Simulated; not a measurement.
**ScH$_{2}$ under pressure**

Theory: DFT LDA, scalar-relativistic, plane waves, PAW. Settings: 420 eV plane-wave cutoff, Γ-centred 16×16×16 mesh, Fermi-Dirac smearing of 0.15 eV. No spin polarisation. Phonons by linear response, acoustic sum rule imposed.

The cell, relaxed at this level:
```
Sc H
1.0
     0.00000    2.34274    2.34274
     2.34274    0.00000    2.34274
     2.34274    2.34274    0.00000
Sc H
1 2
Direct
  0.00000 0.00000 0.00000
  0.25000 0.25000 0.25000
  0.75000 0.75000 0.75000
```

In a metal, frequencies and elastic constants depend on the k mesh and the smearing, soft modes and shear constants most.

Task: The cell is relaxed again at 8 and 25 GPa. How do volume, gap and optical modes at Γ (cm⁻¹, counted from the lowest optical one; a degenerate one stands once) change?

Result:
```csv
,0 GPa,8 GPa,25 GPa
V/V0,1.000,0.937,0.846
gap (eV),0.00,0.00,0.00
mode 1,1048,1140,1288
mode 4,1228,1307,1438
```

Time and hardware: 3 timed runs behind this (LDA phonon) needed 24 to 27 s of wall time each, on one thread (processor not recorded). The program was a development build.
